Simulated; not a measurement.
Property card for CuBiSeO

All numbers below come from an electronic-structure code, DFT PBE+U, scalar-relativistic, plane waves, PAW.

Settings: cutoff 420 eV, Γ-centred mesh 10×10×4 on the computed 8-atom cell, Gaussian smearing of 0.02 eV; U_eff Cu 4.00 eV on the d shells (Löwdin-orthogonalised atomic orbitals); no spin polarisation.

The structure is relaxed at this level of theory with its symmetry kept. Whether it is the stable form of this composition wasn't checked.

Symmetry: P4/nmm, No. 129, tetragonal system. The conventional cell has a = 3.957 Å, b = 3.957 Å, c = 9.131 Å, α = 90.00°, β = 90.00°, γ = 90.00°. Cu (site symmetry -4m2) has 4 Se at 2.54 Å and 4 Cu at 2.80 Å as nearest neighbours. Bi (site symmetry 4mm) has 4 O at 2.35 Å as nearest neighbours. Se (site symmetry 4mm) has 4 Cu at 2.54 Å as nearest neighbours. O (site symmetry -4m2) has 4 Bi at 2.35 Å as nearest neighbours.

| Property | Result |
| --- | --- |
| Volume per atom | 17.88 Å³ |
| Kohn–Sham band gap | 0.63 eV, indirect from (0.000, 0.276, -0.500) to Z |
| Löwdin character of the top 1 eV of the valence band | Se 4p 57 %, Cu 3d 27 % |
| Löwdin character of the lowest 1 eV of the conduction band | Bi 6p 59 %, Se 4p 9 %, O 2s 7 %, unprojected 7 % |
| Electron masses at the edge by Cartesian direction of the standard setting (m_e; degenerate bands sorted by energy; no spin-orbit coupling) | x: 0.14; y: 0.14; z: 0.49 |
| Hole masses at the edge by Cartesian direction of the standard setting (m_e; degenerate bands sorted by energy; no spin-orbit coupling) | x: 0.37; y: 3.4; z: 1.2 |
| Bulk modulus | 74 GPa |
| Its pressure derivative | 4.9 |
| Bader charges (e) | Cu (2 in the cell) 0.30, Bi (2 in the cell) 1.68, Se (2 in the cell) -0.80, O (2 in the cell) -1.17 |

Spin-orbit coupling is left out, which matters for the bands of heavy elements.

A ferromagnetic start lost its moments in a first run, so spin was left out; other magnetic orders weren't tried.

Cost: 11 runs of about 14 core-minutes in all, on AMD EPYC 9R45 (Zen 5) (shared hosts).